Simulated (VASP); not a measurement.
A run of VASP 6.6.1:

INCAR

```
  ALGO = Normal
  EDIFF = 1E-7
  ENCUT = 520
  GGA = PE
  ISIF = 2
  ISMEAR = -1
  LASPH = True
  LCHARG = False
  LREAL = False
  LWAVE = False
  NBANDS = 38
  NELM = 100
  PREC = Accurate
  SIGMA = 0.05
```

The input KPOINTS:

```
k-points
0
Gamma
  5 5 5
```

File POSCAR:

```
NaCl3
1.0
    5.5270050000      0.0000000000      0.0000000000
    0.0000000000      5.5270050000      0.0000000000
    0.0000000000      0.0000000000      5.5270050000
Cl Na
6 2
Direct
    0.2428930000      0.5066900000      0.0009210000
   -0.0087770000      0.7459970000      0.4991730000
    0.5022710000      0.0037980000      0.2499250000
    0.7544760000      0.5029550000      0.0063950000
   -0.0027370000      0.2469560000      0.4986740000
    0.5012580000      0.0001260000      0.7520760000
    0.0004610000      0.0006860000     -0.0044690000
    0.4966550000      0.4958790000      0.5017440000
```

Potentials or basis: VASP PAW PBE potentials, release 64 (Cl, Na_pv).

Launch:

```sh
$ cat potpaw_PBE.64/Cl/POTCAR potpaw_PBE.64/Na_pv/POTCAR > POTCAR
$ mpirun -np 1 vasp_std > vasp.out
```

Hardware: 1 thread of Intel(R) Xeon(R) 6975P-C (Granite Rapids), on a shared host.

Problem. Estimate the wall time of this run.

Solution. Wall time 3.1 min on 1 thread of Intel(R) Xeon(R) 6975P-C (Granite Rapids), with other jobs on the host, peak memory 0.43 GiB. Counts: scf iterations 14, k points 63.
